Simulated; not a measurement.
Theory: DFT PBE, scalar-relativistic, plane waves, PAW. Settings: cutoff 420 eV, Γ-centred meshes spaced at most about 0.3 Å⁻¹ (2π included), Gaussian smearing. No spin polarisation.

All energies are static (0 K, no zero-point motion).

**Question.** Order these relaxed structures of NaH by energy, lowest first, with the energy over the lowest of them.
1.

```xyz
2
Lattice="5.6688 0.0000 0.0000 -2.8344 4.9094 0.0000 0.0000 0.0000 4.0171" Properties=species:S:1:pos:R:3 pbc="T T T"
Na    0.0000    0.0000    2.0085
H     0.0000    0.0000    0.0000
```

2.

```xyz
4
Lattice="1.7630 1.0178 6.1057 -1.7630 1.0178 6.1057 0.0000 -2.0357 6.1057" Properties=species:S:1:pos:R:3 pbc="T T T"
Na    0.0000    0.0000    4.4326
Na    0.0000    0.0000    7.4430
H     0.0000    0.0000    0.2522
H     0.0000    0.0000    9.5895
```

**Answer.** 2 (0 meV/atom), 1 (261 meV/atom). Forms: cell 2 R3m; cell 1 P6/mmm. Counting H atoms around Na (those within 1.25 times the shortest such distance or 1.15 times the sum of covalent radii; a plus sign parts nearer from farther groups; a slash parts the counts of unlike sites): cell 2 has Na 4/3+3; cell 1 has Na 2. Both come from invented guesses. Shaken at random and relaxed again, cell 2 falls into a cell with space group P6_3/mmc (No. 194), 49 meV/atom lower, so it is a saddle point or a shallow minimum. The lowest form computed isn't among them: it has the rock salt type, space group Fm-3m (No. 225), 14.1 Å³/atom, is reached from a cell as deposited in COD and lies 74 meV/atom below the best shown.

Weakly bound directions are ill-defined at this level, which has no dispersion term (P6/mmm), and this can change margins and order among such cells. With hydrogen, zero-point motion can shift such differences by 10 meV/atom or more. Cells without such a test can be saddle points. Some types were kept out of the candidates beforehand, so the set may lack a known form.
